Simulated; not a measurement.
**SiNi2O4, relaxation**

input.yaml:

```yaml
crystal:
  lattice:
    - [0.0, 4.03146265, 4.03146265]
    - [4.03146265, 0.0, 4.03146265]
    - [4.03146265, 4.03146265, 0.0]
  atoms:
    - { symbol: Ni, position: [0.625, 0.625, 0.625], spin: 2.0 }
    - { symbol: Ni, position: [0.125, 0.625, 0.625], spin: 2.0 }
    - { symbol: Ni, position: [0.625, 0.625, 0.125], spin: 2.0 }
    - { symbol: Ni, position: [0.625, 0.125, 0.625], spin: 2.0 }
    - { symbol: Si, position: [0.0, 0.0, 0.0] }
    - { symbol: Si, position: [0.25, 0.25, 0.25] }
    - { symbol: O, position: [0.3688, 0.3688, 0.3688] }
    - { symbol: O, position: [0.3564, 0.8812, 0.8812] }
    - { symbol: O, position: [0.3688, 0.3688, 0.8936] }
    - { symbol: O, position: [0.8812, 0.3564, 0.8812] }
    - { symbol: O, position: [0.8936, 0.3688, 0.3688] }
    - { symbol: O, position: [0.8812, 0.8812, 0.8812] }
    - { symbol: O, position: [0.3688, 0.8936, 0.3688] }
    - { symbol: O, position: [0.8812, 0.8812, 0.3564] }
kpoints:
  mp_grid: { grid: [5, 5, 5], shift: [0, 0, 0] }
magnetization:
  spin_polarized: true
scf:
  occupations: { method: cold, width: 0.0758 }
  lower_state_search: "off"
hamiltonian:
  pseudopotentials: { kind: paw }
  xc: pbe
  hubbard:
    projectors: all-electron-ortho-atomic
    sites: [{ species: Ni, l: d, u_eff: 3.03 }]
basis:
  ecutwfc: 420
  fft_grid_basis: typed
relax:
  max_steps: 60
  cell: { p_target: 0.0 }
output:
  forces: true
  stress: true
  eigenvalues: true
  bader: true
  populations: true
  elf: true
  write_potential: true
  volumetric_format: npy
  dos:
    e_range: [-12, 8]
    de: 0.05
    projected: { site_lists: { Ni: [Ni], O: [O], Si: [Si] } }
checkpoint:
  read: saved_state
```

Run with:

```bash
dft run input.yaml --threads 2 --pin off --max-ram 4096MiB --backend cpu --events-out ev --progress --plain --runs-dir out
```

Origin of the cell: a database entry, scaled a little.

The saved state is a converged single point of the same cell, with its larger moments on Ni1 up, Ni2 up, Ni3 up, Ni4 up.

Output (shortened):

```
Ni: projections on atomic orbitals take those of the free atom [Ne] 3s2 3p6 3d8 4s2, of charge +0.00 (hamiltonian.pseudopotentials.projection_atoms); the dataset's partial waves leave at most […]
Si: projections on atomic orbitals take those of the free atom [Ne] 3s2 3p2, of charge +0.00 (hamiltonian.pseudopotentials.projection_atoms); the dataset's partial waves leave at most 6.1e-8 […]
O: projections on atomic orbitals take those of the free atom [He] 2s2 2p4, of charge +0.00 (hamiltonian.pseudopotentials.projection_atoms); the dataset's partial waves leave at most 1.9e-8 o […]
Pseudopotentials: kind: paw
Pseudopotential: Ni, paw, valence charge 18, recommended cutoff 420 eV (normal), Ni.paw
Pseudopotential: Si, paw, valence charge 4, recommended cutoff 420 eV (normal), Si.paw
Pseudopotential: O, paw, valence charge 6, recommended cutoff 420 eV (normal), O.paw
Functional definition: PBE
  exchange = pbe_x(kappa = kappa, mu = beta*pi^2/3)
  correlation = pbe_c(beta = beta)
Crystal: 14 atoms, lattice volume = 131.044 Å³
[… 14 lines left out …]
Starting moments: Σ|m| = 8 μB on 4 of 14 sites; this step starts from the density that it was given
Functional: x = pbe(κ = 0.804, μ = 0.219515), c = pbe(β = 0.066725)
SCF iter   1: F=—  HF=-29166.287468 eV  Δρ=3.87e-2  dr2=1.01e-1  dr2_m=5.25e-1  M=8.000 μB ∫|m|=8.194 μB
SCF iter   2: F=—  HF=-29168.480919 eV  S|Δr|=    0.00e0  Δρ=1.38e-2  dr2=5.05e-2  dr2_m=1.23e-3  M=8.000 μB ∫|m|=8.162 μB
SCF iter   3: F=—  HF=-29168.941185 eV  S|Δr|=    0.00e0  Δρ=2.48e-3  dr2=2.09e-3  dr2_m=4.84e-5  M=8.000 μB ∫|m|=8.160 μB
SCF iter   4: F=—  HF=-29168.960184 eV  S|Δr|=    0.00e0  Δρ=3.21e-4  dr2=1.43e-4  dr2_m=1.97e-6  M=8.000 μB ∫|m|=8.159 μB
SCF iter   5: F=—  HF=-29168.960476 eV  S|Δr|=    0.00e0  Δρ=1.71e-4  dr2=3.85e-5  dr2_m=7.38e-7  M=8.000 μB ∫|m|=8.159 μB
SCF iter   6: F=—  HF=-29168.960518 eV  S|Δr|=    0.00e0  Δρ=1.27e-4  dr2=2.21e-5  dr2_m=3.91e-7  M=8.000 μB ∫|m|=8.159 μB
SCF iter   7: F=—  HF=-29168.960561 eV  S|Δr|=    0.00e0  Δρ=2.63e-5  dr2=1.38e-6  dr2_m=6.25e-8  M=8.000 μB ∫|m|=8.159 μB
SCF iter   8: F=—  HF=-29168.960561 eV  S|Δr|=    0.00e0  Δρ=6.95e-6  dr2=1.10e-7  dr2_m=4.54e-9  M=8.000 μB ∫|m|=8.159 μB
SCF iter   9: F=-29168.960561 eV  HF=-29168.960561 eV  S|Δr|=    0.00e0  Δρ=2.23e-6  dr2=1.63e-8  dr2_m=1.58e-10  M=8.000 μB ∫|m|=8.159 μB
relax step   1: F+E_penalty+E_count = -29168.960561 eV  Δ(F+E_penalty+E_count) = +0.000e0 eV  max|allowed force component| = 4.537e-2 eV/Å  Δτ_max = 0.0000 Å  P = +6.294 GPa  Ω = 131.044 Å³ […]
relax step   2: F+E_penalty+E_count = -29169.005688 eV  Δ(F+E_penalty+E_count) = -4.513e-2 eV  max|allowed force component| = 4.161e-2 eV/Å  Δτ_max = 0.0023 Å  P = +2.968 GPa  Ω = 132.980 Å³ […]
relax step   3: F+E_penalty+E_count = -29169.013872 eV  Δ(F+E_penalty+E_count) = -8.184e-3 eV  max|allowed force component| = 7.667e-3 eV/Å  Δτ_max = 0.0007 Å  P = +0.133 GPa  Ω = 134.691 Å³ […]
relax step   4: F+E_penalty+E_count = -29169.013585 eV  Δ(F+E_penalty+E_count) = +2.873e-4 eV  max|allowed force component| = 1.299e-3 eV/Å  Δτ_max = 0.0002 Å  P = +0.005 GPa  Ω = 134.762 Å³ […]
relax step   5: F+E_penalty+E_count = -29169.033338 eV  Δ(F+E_penalty+E_count) = -1.975e-2 eV  max|allowed force component| = 1.422e-3 eV/Å  Δτ_max = 0.0000 Å  P = +0.229 GPa  Ω = 134.762 Å³  stress off target by 2.29e-1 GPa […]
relax step   6: F+E_penalty+E_count = -29169.032771 eV  Δ(F+E_penalty+E_count) = +5.672e-4 eV  max|allowed force component| = 1.481e-4 eV/Å  Δτ_max = 0.0001 Å  P = +0.006 GPa  Ω = 134.908 Å³ […]
relax step   7: F+E_penalty+E_count = -29169.033439 eV  Δ(F+E_penalty+E_count) = -6.682e-4 eV  max|allowed force component| = 1.456e-4 eV/Å  Δτ_max = 0.0000 Å  P = +0.010 GPa  Ω = 134.908 Å³  stress off target by 1.02e-2 GPa […]
SCF 7 converged in 6 iterations: F = -29169.033439 eV  dr2 = 1.17e-11
basis re-selected at this cell: Δ(F+E_penalty+E_count) = -6.682e-4 eV, ΔP = +0.004 GPa vs the last step (what re-selecting the basis moved, of the pressure what is left beyond the Pulay corre […]
SCF converged after 6 iterations
Stability not checked: this state was not tested for a lower state beside it, because cold or Methfessel-Paxton smearing, or corrected tetrahedra, fill the levels in a way that the test cannot read (fill_not_monotonic; […]
Magnetization: 8.0000 μB (68.0000 up, 60.0000 down)
Absolute magnetization: 8.1528 μB (∫|ρ↑−ρ↓|, with the PAW one-centre terms)
Spin contamination: 0.0075 ħ² per cell (⟨S²⟩ above its minimum at these occupations)
Per-site moments (μB) at R_I (Å): [(1.645042, 0.861652), (1.645042, 0.861652), (1.645042, 0.861652), (1.645042, 0.861652), (0.011142, 0.689807), (0.011142, 0.689807), (0.126624, 0.689807), (0 […]
Free energy (F): -29169.033439 eV
Harris-Foulkes:  -29169.033439 eV  (|F-HF|=1.82e-11)
Internal energy: -29169.033439 eV  (E = F + TS)
E sigma→0 (E₀):  -29169.033439 eV
Fermi energy:    11.334958 eV
--- Per-component energies (eV) ---
  E_band       = -1608.957428
  E_kinetic    = 2600.157460
  E_local      = -21021.764719  (includes V_loc(G=0)·N_el)
  E_nonlocal   = 3002.861263
  E_hartree    = 8768.301432
  E_xc         = -1031.197622
  E_vxc        = -1273.005368  (∫ρ·V_xc dr)
  E_hubbard    = 1.930920  (on-site DFT+U / exact-exchange correction)
  E_vhub       = -46.535776  (the Hubbard potential's part of the band-sum identity)
  E_paw        = -8822.553221  (= ΣΔE_a)
  E_vpaw       = -2407.294647  (= ΣTr[D̂ρ^β])
  E_aug_tail   = 0.021855  (compensation charges beyond the density's cutoff)
  E_ewald      = -12666.790807
  E_smearing   = 0.000000  (= −TS)
  Σ components = -29169.033439   (vs F -29169.033439, Δ=0.00e0)
--- Forces (eV/Å), atoms counted from 1 ---
  atom   1  Ni     0.000000    -0.000000     0.000000
  atom   2  Ni    -0.000000     0.000000     0.000000
  atom   3  Ni     0.000000    -0.000000     0.000000
  atom   4  Ni     0.000000     0.000000    -0.000000
  atom   5  Si    -0.000000    -0.000000     0.000000
  atom   6  Si     0.000000     0.000000    -0.000000
  atom   7  O     -0.000146    -0.000146    -0.000146
  atom   8  O      0.000146    -0.000146    -0.000146
  atom   9  O      0.000146     0.000146    -0.000146
  atom  10  O     -0.000146     0.000146    -0.000146
  atom  11  O     -0.000146     0.000146     0.000146
  atom  12  O      0.000146     0.000146     0.000146
  atom  13  O      0.000146    -0.000146     0.000146
  atom  14  O     -0.000146    -0.000146     0.000146
  max |Σ_I F_I| component: 2.14e-17 eV/Å
--- Stress (GPa, compression-positive) ---
        0.010250      -0.000000      -0.000000
       -0.000000       0.010250       0.000000
       -0.000000       0.000000       0.010250
  P = ⅓ Tr σ = 0.0102 GPa (0.102 kbar)
Occupation matrices written to <dir>
--- Relaxed structure (5 steps of the walk, 5 accepted, 2 SCFs on fresh bases) ---
  F+E_penalty+E_count = -29169.033439 eV   max|allowed force component| = 1.456e-4 eV/Å   (the final SCF, on the basis selected at the relaxed cell)
  cell:  # Å, volume = 134.9082 Å³
    - [0.0, 4.070703, 4.070703]
    - [4.070703, 0.0, 4.070703]
    - [4.070703, 4.070703, 0.0]
  atoms:
    - { symbol: Ni, position: [0.625, 0.625, 0.625] }
    - { symbol: Ni, position: [0.125000, 0.625, 0.625] }
    - { symbol: Ni, position: [0.625, 0.625, 0.125000] }
    - { symbol: Ni, position: [0.625, 0.125000, 0.625] }
    - { symbol: Si, position: [0.0, 0.0, 0.0] }
    - { symbol: Si, position: [0.25, 0.25, 0.25] }
    - { symbol: O, position: [0.368589, 0.368589, 0.368589] }
    - { symbol: O, position: [0.355766, 0.881411, 0.881411] }
    - { symbol: O, position: [0.368589, 0.368589, 0.894234] }
    - { symbol: O, position: [0.881411, 0.355766, 0.881411] }
    - { symbol: O, position: [0.894234, 0.368589, 0.368589] }
    - { symbol: O, position: [0.881411, 0.881411, 0.881411] }
    - { symbol: O, position: [0.368589, 0.894234, 0.368589] }
    - { symbol: O, position: [0.881411, 0.881411, 0.355766] }
--- Löwdin populations: 14 sites ---
  site symbol       q [e]    m [muB]
     0     Ni     16.8070     1.6277
     1     Ni     16.8070     1.6277
     2     Ni     16.8070     1.6277
     3     Ni     16.8070     1.6277
     4     Si      2.3765     0.0268
     5     Si      2.3765     0.0268
     6      O      6.8957     0.1782
     7      O      6.8957     0.1782
     8      O      6.8957     0.1782
     9      O      6.8957     0.1782
    10      O      6.8957     0.1782
    11      O      6.8957     0.1782
    12      O      6.8957     0.1782
    13      O      6.8957     0.1782
  spilling = 0.006670 (of n_electrons = 128.000000)
--- Bader charges: 14 sites ---
  site symbol  charge [e]  shift [e]    m [muB]
     0     Ni      1.2608     0.0039     1.6731
     1     Ni      1.2608     0.0039     1.6731
     2     Ni      1.2608     0.0039     1.6731
     3     Ni      1.2608     0.0039     1.6731
     4     Si      3.2115     0.0101     0.0191
     5     Si      3.2115     0.0101     0.0191
     6      O     -1.4333     0.0006     0.1587
     7      O     -1.4333     0.0006     0.1587
     8      O     -1.4333     0.0006     0.1587
     9      O     -1.4333     0.0006     0.1587
    10      O     -1.4333     0.0006     0.1587
    11      O     -1.4333     0.0006     0.1587
    12      O     -1.4333     0.0006     0.1587
    13      O     -1.4333     0.0006     0.1587
  estimated error of the sums over rays = 3.6e-4 e
```

Before:

Space group Fd-3m (No. 227); the run's cell has a = 5.701 Å, b = 5.701 Å, c = 5.701 Å, α = 60.00°, β = 60.00°, γ = 60.00°. Shortest distances: O–Si 1.66 Å, Ni–O 2.07 Å, O–O 2.71 Å, Ni–Ni 2.85 Å, Ni–Si 3.34 Å, Si–Si 3.49 Å.

After:

Space group Fd-3m (No. 227); the run's cell has a = 5.757 Å, b = 5.757 Å, c = 5.757 Å, α = 60.00°, β = 60.00°, γ = 60.00°. Shortest distances: O–Si 1.67 Å, Ni–O 2.09 Å, O–O 2.73 Å, Ni–Ni 2.88 Å, Ni–Si 3.38 Å, Si–Si 3.53 Å.

```yaml
Free_energy_lowered_by: 5.2 meV/atom
Volume_change: 2.95 %
Final_pressure: 0.01 GPa
Relaxation_steps_listed: 7
Gap_on_the_mesh: 2.24 eV
Site_moments_at_the_end_small_spheres_which_read_low: Ni1 +1.6, Ni2 +1.6, Ni3 +1.6, Ni4 +1.6 μB
Total_moment: 8.00 μB
```

Caveats: the magnetic state was chosen at the start cell and may not be the lowest after relaxing; the relaxation held the start's symmetry, so the end may be a saddle point.

The run took 2.3 min on 2 threads of Arm Neoverse V1, with other jobs on the host, peak memory 0.63 GiB, from a saved density.
